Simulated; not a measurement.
# YB12: reading a single point

```yaml
crystal:
  lattice:
    - [0.00000, 3.78134, 3.78134]
    - [3.78134, 0.00000, 3.78134]
    - [3.78134, 3.78134, 0.00000]
  atoms:
    - { symbol: Y, position: [0.00000, 0.00000, 0.00000] }
    - { symbol: B, position: [0.84120, 0.50000, 0.50000] }
    - { symbol: B, position: [0.84120, 0.50000, 0.15880] }
    - { symbol: B, position: [0.50000, 0.84120, 0.15880] }
    - { symbol: B, position: [0.50000, 0.84120, 0.50000] }
    - { symbol: B, position: [0.15880, 0.50000, 0.50000] }
    - { symbol: B, position: [0.50000, 0.15880, 0.50000] }
    - { symbol: B, position: [0.50000, 0.15880, 0.84120] }
    - { symbol: B, position: [0.15880, 0.50000, 0.84120] }
    - { symbol: B, position: [0.15880, 0.84120, 0.50000] }
    - { symbol: B, position: [0.50000, 0.50000, 0.84120] }
    - { symbol: B, position: [0.50000, 0.50000, 0.15880] }
    - { symbol: B, position: [0.84120, 0.15880, 0.50000] }
```

Level: PBEsol, no spin polarisation; 420 eV; 8×8×8 Γ-centred mesh; fermi-dirac occupations (width 0.1 eV); the program, fixed geometry.

Q: Give the Bader charges.

A: Bader charges in e: Y +1.77, B -0.15. In the mean Y gives up most and B takes most.

Q: Is it stable against the elements?

A: -0.24 eV an atom against the elements' usual phases (free molecules for gases, crystals otherwise, with no correction for O₂ or N₂), so it is bound against them; other compounds may still compete. Relaxing would lower it.

Q: Is the cell too large or too small?

A: The pressure is -8.8 GPa (compression positive), so with the atoms held at these fractions the cell would first shrink.

Q: What happens at the Fermi level?

A: It is a metal, with about 1.1 states/eV a cell as the mean within 0.25 eV of the Fermi level, mostly B p (75 %) and Y d (21 %).

Q: Where is the largest force?

A: The largest is on B3 (and as large on other atoms): 0.78 eV/Å, components (0.55, 0.00, -0.55). It makes 180° with the line to a nearest neighbour, B9 at 1.70 Å, pointing away from it.

Origin: a database entry at a rescaled volume.

Run time: the run behind this (13 atoms in its input) took 59 s of wall time on one thread of AMD EPYC 9R45 (Zen 5). Command: `dft run input.yaml --threads 1 --pin off --max-ram 2560MiB --backend cpu --events-out ev --progress --plain --runs-dir out`. The host was shared, so the time is rough. The program was a development build.
